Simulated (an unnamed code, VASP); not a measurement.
**Two plane-wave programs on W2C**

```xyz
3
Lattice="3.0700 0.0000 0.0000 -1.5350 2.6587 0.0000 0.0000 0.0000 4.6784" Properties=species:S:1:pos:R:3 pbc="T T T"
W     1.5350    0.8862    1.1868
W     0.0000    1.7725    3.4917
C     0.0000    0.0000    0.0000
```

The cell comes from a database or a generator and needn't be the stable form of this composition.

Alike in both runs: task single point; functional HSE(alpha, omega); k mesh 5 × 5 × 3; occupations fermi-dirac, width 0.05 eV; no spin polarisation.

|  | VASP | unnamed code |
| --- | --- | --- |
| version | VASP 6.6.1 | unnamed code |
| potentials or method | VASP PAW PBE potentials, release 64 (W_sv, C) | unnamed-code PAW |
| plane-wave cutoff (eV) | 520 | 420 |
| valence electrons in the cell | 32 | 32 |

|  | VASP | unnamed code | unnamed code less VASP |
| --- | --- | --- | --- |
| gap on the k mesh at the Fermi level (eV) | none | none | - |
| pressure (GPa) | -8.3 | -8.5 | -0.15 |
| largest component of the traceless stress (GPa) | 1.00 | 1.07 | +0.074 |
| rms of the force components (eV/Å) | 0.294 | 0.314 | +0.0203 |

Atom by atom the forces differ by 0.020 eV/Å (rms over components). A gap of «none» marks a metal or a gap that the smearing closes. The functional is the same, so the differences come from potentials, cutoffs and numerics.

Caveats: the k mesh is coarse (spacing up to 0.47 Å⁻¹), so the values aren't converged, least of all with exact exchange; the PAW data sets were made with another functional, which shifts forces and pressure a little (VASP); the PAW data sets come from PBE, with cores solved anew for the run's functional, which leaves a small shift of forces and pressure (unnamed code); the thresholds are loose for stress (unnamed code). The runs have no spin-orbit coupling, so splittings on W are missing.

Run times:

|  | VASP | unnamed code |
| --- | --- | --- |
| wall time | not given | 12 s |
| run on | 1 core | 2 threads |
| processor | Intel Xeon Platinum 8488C (Sapphire Rapids) | AMD EPYC 7R13 (Zen 3) |
| GPUs | none | 1 NVIDIA H100 GPU |
| launch command | `mpirun -np 1 vasp_std > vasp.out` | not recorded |

Each run was timed once on a host shared with other jobs, which can slow it. A run may also have computed things that aren't shown. The unnamed code was a development build.
